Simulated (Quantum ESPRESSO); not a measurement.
**HfTeSe under changes of volume**

One of the cells (29.480 Å³/atom); the others are scaled copies at fixed shape and fractional positions:

```
Hf Te Se
1.0
     3.88401    0.00000    0.00000
    -1.94201    3.36365    0.00000
     0.00000    0.00000    6.76958
Hf Te Se
1 1 1
Direct
  0.00000 0.00000 0.98177
  0.66667 0.33333 0.25072
  0.33333 0.66667 0.76752
```

The cell comes from a database or a generator and needn't be the stable form of this composition.

* Program: Quantum ESPRESSO 7.5
* Functional: r2SCAN
* Potentials or basis: SG15 PBE 1.2
* Cutoff: 952 eV
* Density cutoff: 3810 eV
* k mesh: 4 × 4 × 2
* Occupations: fermi-dirac, width 0.05 eV
* Spin: no spin polarisation

| volume (Å³/atom) | energy over the lowest point (meV/atom) | pressure (GPa) |
| --- | --- | --- |
| 27.712 | 10.32 | 3.0 |
| 28.301 | ? | ? |
| 28.891 | 0.00 | -0.1 |
| 29.480 | 2.62 | -1.4 |
| 30.070 | 9.86 | -2.7 |
| 30.660 | 21.36 | -3.8 |
| 31.249 | 36.80 | -4.8 |

What does the run at 28.301 Å³/atom give?

Energy over the lowest point 2.41 meV/atom; pressure 1.4 GPa.

Worked out: A Birch-Murnaghan fit of order 3 (a polynomial in V^(-2/3)) to the other rows has its minimum at 28.87 Å³/atom with B0 = V·E''(V) = 67 GPa and B' = 3.0 at fixed shape and positions, which overstates the stiffness. It gives 2.44 meV/atom at 28.301 Å³/atom, against the run's 2.41, and -dE/dV = 1.4 GPa, against 1.4.

Energies are extrapolated to zero smearing.

Caveats: all runs use coarse meshes; the potentials were made for another functional, which shifts forces and pressure.

Cost: 7 timed runs behind this (r2SCAN single point; inputs of 3 atoms) took 76 to 87 s of wall time each (median 84 s), on 2 MPI ranks of AMD EPYC 9R45 (Zen 5). Launch command: `OMP_NUM_THREADS=1 mpirun -n 2 pw.x -nk 2 -in pw.in > pw.out`. The hosts were shared, so the times are rough.
